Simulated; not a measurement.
# Ca3BiN: the band gap up the ladder of functionals

The task here is to estimate one member of a computed series from the others.

Code: an electronic-structure code. PAW datasets, plane waves. No spin polarisation and no zero-point or thermal motion.

**The system as given**

The cell was relaxed beforehand with r2SCAN.

The symmetry is Pm-3m (No. 221, cubic); a = 4.886 Å in the conventional setting, 23.33 Å³ an atom. Ca has 2 N at 2.44 Å and 4 Bi at 3.45 Å; Bi has 12 Ca at 3.45 Å; N has 6 Ca at 2.44 Å.

Coordinates:

```cif
data_structure
_symmetry_space_group_name_H-M 'P 1'
_symmetry_Int_Tables_number 1
_cell_length_a 4.8859
_cell_length_b 4.8859
_cell_length_c 4.8859
_cell_angle_alpha 90.000
_cell_angle_beta 90.000
_cell_angle_gamma 90.000
_cell_volume 116.63
loop_
_atom_site_label
_atom_site_type_symbol
_atom_site_fract_x
_atom_site_fract_y
_atom_site_fract_z
_atom_site_occupancy
Ca1 Ca 0.50000 0.00000 0.50000 1
Ca2 Ca 0.00000 0.50000 0.50000 1
Ca3 Ca 0.50000 0.50000 0.00000 1
Bi1 Bi 0.00000 0.00000 0.00000 1
N1 N 0.50000 0.50000 0.50000 1
```

Set-up of the first run:

File input.yaml:

```yaml
crystal:
  lattice:
    - [4.8858810252, 0.0, 0.0]
    - [0.0, 4.8858810252, 0.0]
    - [0.0, 0.0, 4.8858810252]
  atoms:
    - { symbol: Ca, position: [0.5, 0.0, 0.5] }
    - { symbol: Ca, position: [0.0, 0.5, 0.5] }
    - { symbol: Ca, position: [0.5, 0.5, 0.0] }
    - { symbol: Bi, position: [0.0, 0.0, 0.0] }
    - { symbol: "N", position: [0.5, 0.5, 0.5] }
kpoints:
  mp_grid: { grid: [6, 6, 6] }
  band_path:
    path:
      - [[0.0, 0.0, 0.0], [-6.724492560385e-51, 0.5, 3.28485612325e-36], [0.5, 0.5, 5.584255409525e-35], [0.0, 0.0, 0.0], [0.5, 0.5, 0.5], [-6.724492560385e-51, 0.5, 3.28485612325e-36]]
      - [[0.5, 0.5, 0.5], [0.5, 0.5, 5.584255409525e-35]]
    npoints: 10
hamiltonian:
  xc: pbe
scf:
  occupations: { method: fermi_dirac, width: 0.02 }
  n_extra_bands: 5
output:
  forces: true
  stress: true
  eigenvalues: true
  write_density: true
  write_potential: true
  elf: true
  volumetric_format: npy
```

The run is started by

```sh
$ dft run input.yaml --threads 4 --pin off --max-ram 5529MiB --backend cpu --events-out ev --progress --plain --runs-dir out
```

Among the steps run: Band structure with PBE; r2SCAN at the same geometry; HSE06 at the same geometry; PBE+SOC; Single point with PBE0; Single point with LDA; DDH-PBE0 at the same geometry; Single point with r2SCANh.

One table of the session follows, with a row left open; its other results are not shown here.

| level | gap (eV) |
| --- | --- |
| PBE | 0.37 |
| r2SCAN | 0.73 |
| HSE06 | 1.06 |
| PBE+SOC | 0.02 |
| PBE0 | 1.67 |
| LDA | ? |
| DDH-PBE0 | 0.77 |
| r2SCANh | 1.21 |

Q: Estimate the row for LDA from the others.

The run gave: gap (eV): 0.34. In the column «gap (eV)» it lies between PBE+SOC (0.02) and PBE (0.37).

Meshes: PBE 6×6×6, r2SCAN 6×6×6, HSE06 4×4×4, PBE+SOC 6×6×6, PBE0 4×4×4, LDA 6×6×6, DDH-PBE0 4×4×4, r2SCANh 4×4×4

In words: The gap runs from 0.02 eV (PBE+SOC) to 1.67 eV (PBE0). PBE reaches 35 % of the HSE06 value, and r2SCAN 69 %. PBE0 lies 0.61 eV above HSE06, which differs from it by screening the long-range exchange.

To keep in mind: Warnings in the runs' records: stress scf threshold loose, stress exchange threshold loose.

Time and hardware: 8 timed runs behind this (inputs of 5 atoms) took 1.4 to 42 s of wall time each (median 20 s), on 4 threads of Arm Neoverse V2. Of these: LDA single point, 1.4 s; PBE band structure, 2.3 s; r2SCAN single point, 2.8 s; HSE06 single point, 30 s; PBE0 single point, 30 s; r2SCANh single point, 41 s. This isn't a like-for-like benchmark. The hosts were shared, so the times are rough. The program was a development build.
